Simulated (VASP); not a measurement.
Runs of VASP 6.6.1 on GdN. Symmetry: Fm-3m, No. 225, cubic system. Conventional cell: a = 4.999 Å, b = 4.999 Å, c = 4.999 Å, α = 90.00°, β = 90.00°, γ = 90.00°. Around Gd (site symmetry m-3m) lie 6 N at 2.50 Å. N (site symmetry m-3m) has 6 Gd at 2.50 Å as nearest neighbours. 

```tsv
task	level	U	cell	k mesh	smearing	gap on the mesh (eV)	pressure (GPa)	moment (μB)	relaxed volume (Å³/atom)
relaxation of cell and atoms	PBE+U	Gd f U = 6.0 eV	relaxed	10 × 10 × 10	gaussian 0.03 eV	none	0.1	7.00	15.67
single point	PBE	-	as given	14 × 14 × 14	methfessel-paxton 0.1 eV	none	(a)	7.00	-
relaxation of cell and atoms	PBE	-	relaxed	14 × 14 × 14	methfessel-paxton 0.1 eV	none	0.1	7.00	15.46
single point	PBE+U	Gd f U = 6.0 eV	as given	10 × 10 × 10	gaussian 0.03 eV	none	0.5	7.00	-
```

Alike in all rows: potentials or basis VASP PAW PBE potentials, release 64 (Gd, N); spin collinear, ferromagnetic start; cutoff (eV) 600.

**Question.** Estimate the missing entries.

**Answer.** (a) -1.3.

Caveats: spin-orbit coupling is left out, which moves the levels of the heavy elements; a cell with one magnetic atom can't hold antiferromagnetic order, which such compounds often take; without U or exact exchange the f levels are misplaced, which can shift volumes (some runs).

A k mesh can miss the band edges, and the runs leave out spin-orbit coupling on Gd.

A gap of «none» marks a metal or a gap under the smearing width.

Not every run made on this cell is shown here.

Wall-clock times with 2 atoms in the input: PBE+U single point, 19 s; PBE+U cell relaxation, 37 s; PBE single point, 43 s; PBE cell relaxation, 2.4 min. They ran on 4 MPI ranks of Intel Xeon 6975P-C (Granite Rapids). Launch command: `mpirun -np 4 vasp_std > vasp.out`. Each time covers all that its run computed. The hosts were shared, so the times are rough.
